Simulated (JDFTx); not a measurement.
# HfS2 (P-3m1) in JDFTx: equation of state

Aim: energy against volume of HfS2 in PBE, for its equilibrium volume and stiffness.

Program: JDFTx 1.7.0 (patched build). These are calculated values, not measurements. Logs are shortened: lines on timing, memory, paths and dates and some standing lists are left out, and cuts for length are marked. The log counts tension as positive stress, the text compression.

## Step 1: The crystal as given

The structure is trigonal, space group P-3m1 (No. 164). Conventional cell: a = 3.640 Å, b = 3.640 Å, c = 6.056 Å, α = 90.00°, β = 90.00°, γ = 120.00°. Hf (site symmetry -3m) is surrounded by 6 S at 2.54 Å. Around S (site symmetry 3m) lie 3 Hf at 2.54 Å.

The cell is a database's computed one.

## Step 2: Equation of state, PBE, 21.77 Å³/atom (volume scaled by 0.94)

HfS2.in

```
lattice \
    6.7375623849    -3.3687811925     0.0000000000 \
    0.0000000000     5.8349001848     0.0000000000 \
    0.0000000000     0.0000000000    11.2097512022
coords-type Lattice
ion Hf     0.0000000000     0.0000000000     0.0000000000 1
ion S      0.3333333333     0.6666666667     0.2360479500 1
ion S      0.6666666667     0.3333333333     0.7639520500 1

ion-species pseudo/Hf.upf
ion-species pseudo/S.upf
elec-cutoff 29 232
elec-ex-corr gga-PBE
kpoint-folding 8 8 5
elec-smearing Fermi 0.0018374661
elec-n-bands 18
electronic-SCF nIterations 100 energyDiffThreshold 1e-09
electronic-minimize nIterations 30 energyDiffThreshold 1e-7
forces-output-coords Cartesian

dump-name run.$VAR
dump End Ecomponents EigStats BandEigs Kpoints Forces Stress
```

Potentials or basis: PseudoDojo-SR-PBE-0.5-standard.

Command:

```sh
$ jdftx -c 1 -i HfS2.in -o HfS2.out
```

Standard output:

```text
*************** JDFTx 1.7.0 (patched build) ***************

Input parsed successfully to the following command list (including defaults):
[... the input with its defaults ...]

---------- Setting up symmetries ----------

Found 24 point-group symmetries of the bravais lattice
Found 12 space-group symmetries with basis
Applied RMS atom displacement 3.17612e-10 bohrs to make symmetries exact.

---------- Initializing the Grid ----------
R =
[      6.73756     -3.36878            0  ]
[            0       5.8349            0  ]
[            0            0      11.2098  ]
unit cell volume = 440.689
G =
[   0.932561   0.538414         -0  ]
[          0    1.07683          0  ]
[          0         -0   0.560511  ]
Minimum fftbox size, Smin = [  48  48  80  ]
Chosen fftbox size, S = [  48  48  80  ]

---------- Initializing tighter grid for wavefunction operations ----------
R =
[      6.73756     -3.36878            0  ]
[            0       5.8349            0  ]
[            0            0      11.2098  ]
unit cell volume = 440.689
G =
[   0.932561   0.538414         -0  ]
[          0    1.07683          0  ]
[          0         -0   0.560511  ]
Minimum fftbox size, Smin = [  36  36  56  ]
Chosen fftbox size, S = [  36  36  56  ]

---------- Exchange Correlation functional ----------
Initalized PBE GGA exchange.
Initalized PBE GGA correlation.

---------- Setting up pseudopotentials ----------
Width of ionic core gaussian charges (only for fluid interactions / plotting) set to 0

Reading pseudopotential file 'pseudo/Hf.upf':
  'Hf' pseudopotential, 'PBE' functional
  Generated using ONCVPSP code by D. R. Hamann
  12 valence electrons, 4 orbitals, 8 projectors, 1001 radial grid points, with lMax = 3
    5S    l: 0   occupation:  2.0   eigenvalue: -2.462799
    5P    l: 1   occupation:  6.0   eigenvalue: -1.307320
    5D    l: 2   occupation:  2.0   eigenvalue: -0.098817
    6S    l: 0   occupation:  2.0   eigenvalue: -0.187732
  Core radius for overlap checks: 2.38 bohrs.

Reading pseudopotential file 'pseudo/S.upf':
  'S' pseudopotential, 'PBE' functional
  Generated using ONCVPSP code by D. R. Hamann
  6 valence electrons, 2 orbitals, 6 projectors, 1001 radial grid points, with lMax = 2
    3S    l: 0   occupation:  2.0   eigenvalue: -0.634163
    3P    l: 1   occupation:  4.0   eigenvalue: -0.257567
  Core radius for overlap checks: 1.43 bohrs.

Initialized 2 species with 3 total atoms.

Folded 1 k-points by 8x8x5 to 320 k-points.

---------- Setting up k-points, bands, fillings ----------
Reduced to 40 k-points under symmetry.
Computing the number of bands and number of electrons
Calculating initial fillings.
nElectrons:  24.000000   nBands: 18   nStates: 40

----- Setting up reduced wavefunction bases (one per k-point) -----
average nbasis = 3286.584 , ideal nbasis = 3287.178

---------- Setting up ewald sum ----------
Optimum gaussian width for ewald sums = 2.527943 bohr.
Real space sum over 1521 unit cells with max indices [  6  6  4  ]
Reciprocal space sum over 2873 terms with max indices [  6  6  8  ]

---------- Allocating electronic variables ----------
Initializing wave functions:  linear combination of atomic orbitals
Hf pseudo-atom occupations:   s ( 2 2 )  p ( 6 )  d ( 2 )
S pseudo-atom occupations:   s ( 2 )  p ( 4 )
	FillingsUpdate:  mu: +0.276393392  nElectrons: 24.000000
LCAOMinimize: Iter:   0  F: -70.5495149326767574  |grad|_K:  6.173e-03  alpha:  1.000e+00
	FillingsUpdate:  mu: +0.293676685  nElectrons: 24.000000
LCAOMinimize: Iter:   1  F: -70.5937375830474565  |grad|_K:  4.883e-03  alpha:  8.684e-02  linmin: -3.911e-01  cgtest:  9.426e-01
LCAOMinimize: Encountered beta<0, resetting CG.
[... 15 lines of inner loops ...]
LCAOMinimize: Iter:   6  F: -70.6520241937688951  |grad|_K:  4.498e-06  alpha:  3.095e-01  linmin: -5.333e-04  cgtest: -3.499e-03
	FillingsUpdate:  mu: +0.307773122  nElectrons: 24.000000
LCAOMinimize: Iter:   7  F: -70.6520243008952917  |grad|_K:  2.011e-07  alpha:  7.329e-01  linmin: -2.978e-03  cgtest:  1.877e-02
LCAOMinimize: Converged (|Delta F|<1.000000e-06 for 2 iters).

-------- Electronic minimization -----------
Will mix electronic density at each iteration.
	FillingsUpdate:  mu: +0.307773122  nElectrons: 24.000000
	FillingsUpdate:  mu: +0.291064753  nElectrons: 24.000000
SCF: Cycle:  0   F: -70.680489303725196   dF: -2.847e-02   |Residual|: 1.324e-01   |deigs|: 2.483e-02
	FillingsUpdate:  mu: +0.290882209  nElectrons: 24.000000
SCF: Cycle:  1   F: -70.759939120850291   dF: -7.945e-02   |Residual|: 5.527e-02   |deigs|: 1.467e-02
	FillingsUpdate:  mu: +0.294024097  nElectrons: 24.000000
SCF: Cycle:  2   F: -70.770307929237191   dF: -1.037e-02   |Residual|: 1.859e-02   |deigs|: 4.445e-03
	FillingsUpdate:  mu: +0.295665659  nElectrons: 24.000000
SCF: Cycle:  3   F: -70.770997446961601   dF: -6.895e-04   |Residual|: 1.016e-02   |deigs|: 1.785e-03
	FillingsUpdate:  mu: +0.297096643  nElectrons: 24.000000
SCF: Cycle:  4   F: -70.771092658400875   dF: -9.521e-05   |Residual|: 2.013e-03   |deigs|: 1.672e-03
	FillingsUpdate:  mu: +0.297245706  nElectrons: 24.000000
SCF: Cycle:  5   F: -70.771102824299462   dF: -1.017e-05   |Residual|: 1.049e-03   |deigs|: 2.189e-04
	FillingsUpdate:  mu: +0.297350126  nElectrons: 24.000000
SCF: Cycle:  6   F: -70.771104637437219   dF: -1.813e-06   |Residual|: 2.430e-04   |deigs|: 1.589e-04
	FillingsUpdate:  mu: +0.297369947  nElectrons: 24.000000
SCF: Cycle:  7   F: -70.771105076608720   dF: -4.392e-07   |Residual|: 9.811e-05   |deigs|: 7.211e-05
	FillingsUpdate:  mu: +0.297359772  nElectrons: 24.000000
SCF: Cycle:  8   F: -70.771105255609513   dF: -1.790e-07   |Residual|: 4.499e-05   |deigs|: 6.979e-05
	FillingsUpdate:  mu: +0.297366572  nElectrons: 24.000000
SCF: Cycle:  9   F: -70.771105322556053   dF: -6.695e-08   |Residual|: 3.302e-05   |deigs|: 5.998e-05
	FillingsUpdate:  mu: +0.297361622  nElectrons: 24.000000
SCF: Cycle: 10   F: -70.771105355348922   dF: -3.279e-08   |Residual|: 1.363e-05   |deigs|: 5.637e-05
	FillingsUpdate:  mu: +0.297361345  nElectrons: 24.000000
SCF: Cycle: 11   F: -70.771105365906465   dF: -1.056e-08   |Residual|: 1.282e-05   |deigs|: 4.697e-05
	FillingsUpdate:  mu: +0.297361048  nElectrons: 24.000000
SCF: Cycle: 12   F: -70.771105371756406   dF: -5.850e-09   |Residual|: 9.670e-06   |deigs|: 1.113e-04
	FillingsUpdate:  mu: +0.297360563  nElectrons: 24.000000
SCF: Cycle: 13   F: -70.771105373796871   dF: -2.040e-09   |Residual|: 2.699e-06   |deigs|: 5.266e-05
	FillingsUpdate:  mu: +0.297359907  nElectrons: 24.000000
SCF: Cycle: 14   F: -70.771105374788903   dF: -9.920e-10   |Residual|: 1.320e-06   |deigs|: 3.163e-05
	FillingsUpdate:  mu: +0.297360073  nElectrons: 24.000000
SCF: Cycle: 15   F: -70.771105375140280   dF: -3.514e-10   |Residual|: 3.794e-06   |deigs|: 2.661e-05
SCF: Converged (|Delta E|<1.000000e-09 for 2 iters).

Setting wave functions to eigenvectors of Hamiltonian

# Stress tensor in Cartesian coordinates [Eh/a0^3]:
[ -0.000295639            0            0  ]
[            0 -0.000295639            0  ]
[            0            0 -0.000285334  ]

# Ionic positions in lattice coordinates:
ion Hf   0.000000000000000   0.000000000000000   0.000000000000000 1
ion S   0.333333333333333   0.666666666666667   0.236047950000000 1
ion S   0.666666666666667   0.333333333333333   0.763952050000000 1

# Forces in Cartesian coordinates:
force Hf   0.000000000000000   0.000000000000000  -0.000000000000000 1
force S  -0.000000000000000  -0.000000000000000   0.019966685655036 1
force S  -0.000000000000000   0.000000000000000  -0.019966685655035 1

# Energy components:
   Eewald =      -47.5286141996729015
       EH =       18.2267902819316845
     Eloc =      -56.7511712567256694
      Enl =        5.7877757302060235
      Exc =      -20.6233285866460285
 Exc_core =        7.8182711083347911
       KE =       22.2991715738994323
-------------------------------------
     Etot =      -70.7711053486726769
       TS =        0.0000000264675962
-------------------------------------
        F =      -70.7711053751402801

IonicMinimize: Iter:   0  F: -70.771105375140280  |grad|_K:  9.412e-03
IonicMinimize: None of the convergence criteria satisfied after 0 iterations.

#--- Lowdin population analysis ---
# oxidation-state Hf +0.675
# oxidation-state S -0.269 -0.269

Dumping 'run.eigStats' ...
	eMin: -1.993345 at state 0 ( [ +0.000000 +0.000000 +0.000000 ] spin 0 )
	HOMO: +0.275930 at state 3 ( [ +0.000000 +0.125000 +0.000000 ] spin 0 )
	mu  : +0.297360
	LUMO: +0.318439 at state 20 ( [ +0.000000 +0.500000 +0.400000 ] spin 0 )
	eMax: +0.588921 at state 23 ( [ +0.125000 +0.125000 +0.400000 ] spin 0 )
	HOMO-LUMO gap: +0.042509
	Optical gap  : +0.070209 at state 9 ( [ +0.000000 +0.250000 +0.200000 ] spin 0 )
Done!
[note: mu as printed may lie anywhere between the filled and the empty levels]
```

Run time: 2.4 min. Hardware: 1 thread of Arm Neoverse V1, shared host; peak memory 0.23 GiB.

What came out:

- Free energy: -1925.7799 eV
- Pressure: 8.6 GPa
- Largest force: 1.027 eV/Å
- Band gap on the k mesh: 1.16 eV, indirect (least direct gap 1.91 eV)
- Loewdin charges: Hf +0.68; S -0.27 e

Caveat: spin-orbit coupling is left out, which moves the levels of the heavy elements; an odd mesh through Γ misses points on the zone boundary, where band edges often lie; this functional lacks dispersion, which binds the layers, so the pressure and a relaxed spacing across them are unreliable; forces of over 1 eV/Å show positions far from the minimum, so gaps and moduli don't describe the material at rest.

## Step 3: Equation of state, PBE, 22.23 Å³/atom (volume scaled by 0.96)

Changes to HfS2.in since step 2:

```diff
@@ -1,5 +1,5 @@
 lattice \
-    6.7375623849    -3.3687811925     0.0000000000 \
-    0.0000000000     5.8349001848     0.0000000000 \
-    0.0000000000     0.0000000000    11.2097512022
+    6.7850115706    -3.3925057852     0.0000000000 \
+    0.0000000000     5.8759923850     0.0000000000 \
+    0.0000000000     0.0000000000    11.2886957131
 coords-type Lattice
```

Potentials or basis: PseudoDojo-SR-PBE-0.5-standard.

Command:

```sh
$ jdftx -c 1 -i HfS2.in -o HfS2.out
```

Run time: 2.9 min. Hardware: 1 thread of Arm Neoverse V1, shared host; peak memory 0.24 GiB.

The run converged. Its results:

| Property | Result |
| --- | --- |
| Free energy | -1925.8434 eV |
| Pressure | 6.1 GPa |
| Largest force | 0.729 eV/Å |
| Band gap on the k mesh | 1.18 eV, indirect (least direct gap 1.92 eV) |
| Loewdin charges | Hf +0.70; S -0.28 e |

Caveat: spin-orbit coupling is left out, which moves the levels of the heavy elements; an odd mesh through Γ misses points on the zone boundary, where band edges often lie; this functional lacks dispersion, which binds the layers, so the pressure and a relaxed spacing across them are unreliable.

## Step 4: Equation of state, PBE, 22.69 Å³/atom (volume scaled by 0.98)

Changes to HfS2.in since step 3:

```diff
@@ -1,5 +1,5 @@
 lattice \
-    6.7850115706    -3.3925057852     0.0000000000 \
-    0.0000000000     5.8759923850     0.0000000000 \
-    0.0000000000     0.0000000000    11.2886957131
+    6.8318062326    -3.4159031163     0.0000000000 \
+    0.0000000000     5.9165177511     0.0000000000 \
+    0.0000000000     0.0000000000    11.3665512472
 coords-type Lattice
```

Command:

```sh
$ jdftx -c 1 -i HfS2.in -o HfS2.out
```

It took 2.5 min on 1 thread of Arm Neoverse V1, shared host; peak memory 0.24 GiB.

It converged, with:

```yaml
Free_energy: -1925.8861 eV
Pressure: 3.8 GPa
Largest_force: 0.455 eV/Å
Band_gap_on_the_k_mesh: 1.21 eV, indirect (least direct gap 1.93 eV)
Loewdin_charges: Hf +0.73; S -0.30 e
```

Caveat: spin-orbit coupling is left out, which moves the levels of the heavy elements; an odd mesh through Γ misses points on the zone boundary, where band edges often lie; this functional lacks dispersion, which binds the layers, so the pressure and a relaxed spacing across them are unreliable.

## Step 5: Equation of state, PBE, 23.16 Å³/atom

Changes to HfS2.in since step 4:

```diff
@@ -1,5 +1,5 @@
 lattice \
-    6.8318062326    -3.4159031163     0.0000000000 \
-    0.0000000000     5.9165177511     0.0000000000 \
-    0.0000000000     0.0000000000    11.3665512472
+    6.8779684858    -3.4389842429     0.0000000000 \
+    0.0000000000     5.9564954351     0.0000000000 \
+    0.0000000000     0.0000000000    11.4433545989
 coords-type Lattice
```

Command:

```sh
$ jdftx -c 1 -i HfS2.in -o HfS2.out
```

Wall time 2.5 min (1 thread of Arm Neoverse V1, shared host); peak memory 0.24 GiB.

It converged, with:

```
Free energy            : -1925.9099 eV
Pressure               : 1.7 GPa
Largest force          : 0.197 eV/Å
Band gap on the k mesh : 1.23 eV, indirect (least direct gap 1.94 eV)
Loewdin charges        : Hf +0.76; S -0.31 e
```

Caveat: spin-orbit coupling is left out, which moves the levels of the heavy elements; an odd mesh through Γ misses points on the zone boundary, where band edges often lie; this functional lacks dispersion, which binds the layers, so the pressure and a relaxed spacing across them are unreliable.

## Step 6: Equation of state, PBE, 23.62 Å³/atom (volume scaled by 1.02)

Changes to HfS2.in since step 5:

```diff
@@ -1,5 +1,5 @@
 lattice \
-    6.8779684858    -3.4389842429     0.0000000000 \
-    0.0000000000     5.9564954351     0.0000000000 \
-    0.0000000000     0.0000000000    11.4433545989
+    6.9235192735    -3.4617596368     0.0000000000 \
+    0.0000000000     5.9959435743     0.0000000000 \
+    0.0000000000     0.0000000000    11.5191406128
 coords-type Lattice
```

Potentials or basis: PseudoDojo-SR-PBE-0.5-standard.

Command:

```sh
$ jdftx -c 1 -i HfS2.in -o HfS2.out
```

Wall time 2.6 min (1 thread of Arm Neoverse V1, shared host); peak memory 0.25 GiB.

The run converged. Its results:

| Quantity | Value |
| --- | --- |
| Free energy | -1925.9167 eV |
| Pressure | -0.1 GPa |
| Largest force | 0.042 eV/Å |
| Band gap on the k mesh | 1.25 eV, indirect (least direct gap 1.95 eV) |
| Loewdin charges | Hf +0.78; S -0.32 e |

Caveat: spin-orbit coupling is left out, which moves the levels of the heavy elements; an odd mesh through Γ misses points on the zone boundary, where band edges often lie; this functional lacks dispersion, which binds the layers, so the pressure and a relaxed spacing across them are unreliable.

## Step 7: Equation of state, PBE, 24.08 Å³/atom (volume scaled by 1.04)

Changes to HfS2.in since step 6:

```diff
@@ -1,5 +1,5 @@
 lattice \
-    6.9235192735    -3.4617596368     0.0000000000 \
-    0.0000000000     5.9959435743     0.0000000000 \
-    0.0000000000     0.0000000000    11.5191406128
+    6.9684784506    -3.4842392254     0.0000000000 \
+    0.0000000000     6.0348793639     0.0000000000 \
+    0.0000000000     0.0000000000    11.5939423231
 coords-type Lattice
```

Command:

```sh
$ jdftx -c 1 -i HfS2.in -o HfS2.out
```

Wall time 2.8 min (1 thread of Arm Neoverse V1, shared host); peak memory 0.25 GiB.

Results (log left out):

| Item | Value |
| --- | --- |
| Free energy | -1925.9080 eV |
| Pressure | -1.8 GPa |
| Largest force | 0.263 eV/Å |
| Band gap on the k mesh | 1.26 eV, indirect (least direct gap 1.95 eV) |
| Loewdin charges | Hf +0.81; S -0.33 e |

Caveat: spin-orbit coupling is left out, which moves the levels of the heavy elements; an odd mesh through Γ misses points on the zone boundary, where band edges often lie; this functional lacks dispersion, which binds the layers, so the pressure and a relaxed spacing across them are unreliable.

## Step 8: Equation of state, PBE, 24.55 Å³/atom (volume scaled by 1.06)

Changes to HfS2.in since step 7:

```diff
@@ -1,5 +1,5 @@
 lattice \
-    6.9684784506    -3.4842392254     0.0000000000 \
-    0.0000000000     6.0348793639     0.0000000000 \
-    0.0000000000     0.0000000000    11.5939423231
+    7.0128648603    -3.5064324301     0.0000000000 \
+    0.0000000000     6.0733191224     0.0000000000 \
+    0.0000000000     0.0000000000    11.6677910805
 coords-type Lattice
```

Command:

```sh
$ jdftx -c 1 -i HfS2.in -o HfS2.out
```

Run time: 2.8 min. Hardware: 1 thread of Arm Neoverse V1, shared host; peak memory 0.25 GiB.

Results (log left out):

* Free energy: -1925.8853 eV
* Pressure: -3.4 GPa
* Largest force: 0.470 eV/Å
* Band gap on the k mesh: 1.28 eV, indirect (least direct gap 1.95 eV)
* Loewdin charges: Hf +0.83; S -0.34 e

Caveat: spin-orbit coupling is left out, which moves the levels of the heavy elements; an odd mesh through Γ misses points on the zone boundary, where band edges often lie; this functional lacks dispersion, which binds the layers, so the pressure and a relaxed spacing across them are unreliable.

## Step 9: Equation of state, PBE

Potentials or basis: PseudoDojo-SR-PBE-0.5-standard.

No new run: the results of the series are fitted here.

What came out:

* Equilibrium volume: 23.58 Å³/atom
* Bulk modulus at fixed shape and positions: 91 GPa
* Pressure derivative of the bulk modulus: 4.0

Energy against volume, from the lowest point:
```
volume (Å³/atom)  energy (meV/atom)
          21.768              45.59
          22.231              24.43
          22.694              10.20
          23.157               2.26
          23.620               0.00
          24.084               2.89
          24.547              10.45
```

Caveat: the cell was scaled at fixed shape and fractional positions, which overstates the stiffness of a crystal with free parameters, most of all of layers and chains; this functional lacks dispersion, which binds the layers, so the pressure and a relaxed spacing across them are unreliable. Spin-orbit coupling is left out, which matters for the levels of Hf.
